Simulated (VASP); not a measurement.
**ZnO: density of states with PBEsol**

Crystal: ZnO.

```
CELL_PARAMETERS angstrom
-0.07796 2.16006 2.18026
2.15978 -0.11036 2.21267
2.12371 2.15640 -0.07429
ATOMIC_POSITIONS crystal
Zn 0.98459 0.01686 0.97811
O 0.51541 0.48314 0.52189
```

The cell comes from a database or a generator and needn't be the stable form of this composition.

The cell isn't the ideal one: all atoms moved at random, sigma 0.1 Å a component, cell strained at random, sigma 0.03.

| Item | Value |
| --- | --- |
| Program | VASP 6.6.1 |
| Task | density of states |
| Functional | PBEsol |
| Potentials or basis | VASP PAW PBE potentials, release 64 (Zn, O) |
| Cutoff | 520 eV |
| k mesh | 10 × 10 × 10 |
| Occupations | gaussian, width 0.02 eV |
| Spin | no spin polarisation |
| k mesh for the DOS | 15 × 15 × 15 |
| Occupations for the DOS | tetrahedron |
| Further INCAR settings | ALGO = Fast; EDIFF = 1e-06 |

The valence electrons inside the program's atomic spheres are Zn 10.63; O 4.92.

Levels at points of the mesh, in eV from the valence-band top:
```csv
k point,band 6,band 7,band 8,band 9,band 10,band 11,band 12,band 13
"(0.00, 0.00, 0.00)",-4.58,-1.23,-1.05,-0.72,0.34,16.14,16.48,17.23
```

States per cell in windows of 1 eV (zero at the valence-band top; states under -8 eV left out):
| from (eV) | total | Zn1_d | O2_p | Zn1_s | Zn1_p | O2_s | O2_d |
| --- | --- | --- | --- | --- | --- | --- | --- |
| -8.0 | 0.00 | 0.00 | 0.00 | 0.00 | 0.00 | 0.00 | 0.00 |
| -7.0 | 0.58 | 0.23 | 0.13 | 0.06 | 0.01 | 0.00 | 0.00 |
| -6.0 | 4.58 | 3.21 | 0.60 | 0.08 | 0.08 | 0.01 | 0.00 |
| -5.0 | 4.94 | 4.70 | 0.08 | 0.00 | 0.01 | 0.01 | 0.00 |
| -4.0 | 1.94 | 1.01 | 0.40 | 0.16 | 0.04 | 0.03 | 0.00 |
| -3.0 | 1.00 | 0.23 | 0.43 | 0.04 | 0.06 | 0.02 | 0.00 |
| -2.0 | 1.62 | 0.29 | 0.86 | 0.02 | 0.08 | 0.01 | 0.00 |
| -1.0 | 1.51 | 0.30 | 0.89 | 0.01 | 0.04 | 0.00 | 0.00 |
| 0.0 | 0.00 | 0.00 | 0.00 | 0.00 | 0.00 | 0.00 | 0.00 |
| 1.0 | 0.03 | 0.00 | 0.01 | 0.01 | 0.00 | 0.00 | 0.00 |
| 2.0 | 0.06 | 0.00 | 0.02 | 0.02 | 0.00 | 0.01 | 0.00 |
| 3.0 | 0.15 | 0.00 | 0.04 | 0.04 | 0.01 | 0.02 | 0.00 |
| 4.0 | 0.49 | 0.01 | 0.11 | 0.17 | 0.03 | 0.03 | 0.00 |
| 5.0 | 0.77 | 0.01 | 0.17 | 0.24 | 0.08 | 0.04 | 0.00 |
| 6.0 | 0.51 | 0.01 | 0.13 | 0.17 | 0.05 | 0.02 | 0.00 |
| 7.0 | 0.31 | 0.01 | 0.08 | 0.07 | 0.05 | 0.01 | 0.00 |

It took 9.5 min on 1 thread of AMD EPYC 7R43 64-Core Processor (Zen 3), with other jobs on the host, peak memory 0.54 GiB.
